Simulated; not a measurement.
# TlF: stationary points along a deformation path

All numbers below come from DFT r2SCAN, scalar-relativistic, plane waves, PAW. Settings: plane waves to 500 eV, k-mesh 8×8×4 (Γ-centred), Gaussian smearing 0.05 eV. Spin–orbit coupling is left out, which can shift energies with elements as heavy as these. No spin polarisation. Energies are free energies at this smearing, counted from the undisturbed cell; pressure is positive in compression.

Reference structure (as given, not relaxed at this level; it stands at -0.8 GPa, and it needn't be the usual structure):

```xyz
4
Lattice="3.7828 0.0000 0.0000 0.0000 3.7828 0.0000 0.0000 0.0000 6.1231" Properties=species:S:1:pos:R:3 pbc="T T T"
Tl    1.8914    0.0000    1.5547
Tl    0.0000    1.8914    4.5685
F     1.8914    0.0000    5.2500
F     0.0000    1.8914    0.8732
```

At fixed volume and fractional coordinates, lengths along (0.000, 0.000, 1.000) are scaled against those across it; ρ is that ratio over its starting value. V = 21.905 Å³/atom. Δσ is the stress along the axis less the mean stress across it (compression positive).

```
    ρ  ΔE (meV/atom)  Δσ (GPa) space group
0.800          192.5     22.07       P4/nmm
0.850           94.9     13.70       P4/nmm
0.920           25.4      6.12       P4/nmm
0.960            7.5      3.19       P4/nmm
1.000            0.0      0.95       P4/nmm
1.050            0.7     -1.16       P4/nmm
1.100            9.1     -2.73       P4/nmm
1.200           39.9     -4.92       P4/nmm
1.300           81.6     -6.46       P4/nmm
```

**Question.** How does the stress give the slope of the energy, and where is the energy stationary?

**Answer.** Along the path d ln(length) is 2/3 d ln ρ on the axis and −1/3 d ln ρ across it, so dE/d ln ρ = −(2/3) V Δσ: the energy falls with ρ where Δσ is positive. Δσ vanishes or changes sign between ρ = 1.000 and 1.050, a minimum (near 1.02 by linear interpolation). Pairs of stationary points between two samples would go unseen, and could change a minimum read from distant neighbours into a maximum.

**Question.** Integrate that slope from ρ = 1 to 0.850 by the trapezoid rule.

**Answer.** With V/N in Å³ and 1 eV/Å³ = 160.2 GPa the slopes at ρ = 1.000, 0.960, 0.920, 0.850 are -86, -291, -557, -1249 meV/atom per unit of ln ρ. The steps add 7.7 + 18.0 + 71.5 = 97.2 meV/atom, against 94.9 from the energies; the trapezoid rule misses the curvature of the slope within each step.

Forces appear on the atoms along this scan, and letting them relax would lower the energy and soften the response.

Time and hardware: 9 of the runs behind this (r2SCAN single point; inputs of 4 atoms) needed 12 to 17 s of wall time each (median 13 s), on one thread of Arm Neoverse V1. Launch command: `dft run input.yaml --threads 1 --pin off --max-ram 2560MiB --backend cpu --events-out ev --progress --plain --runs-dir out`. The hosts were shared, so the times are rough. The program was a development build.
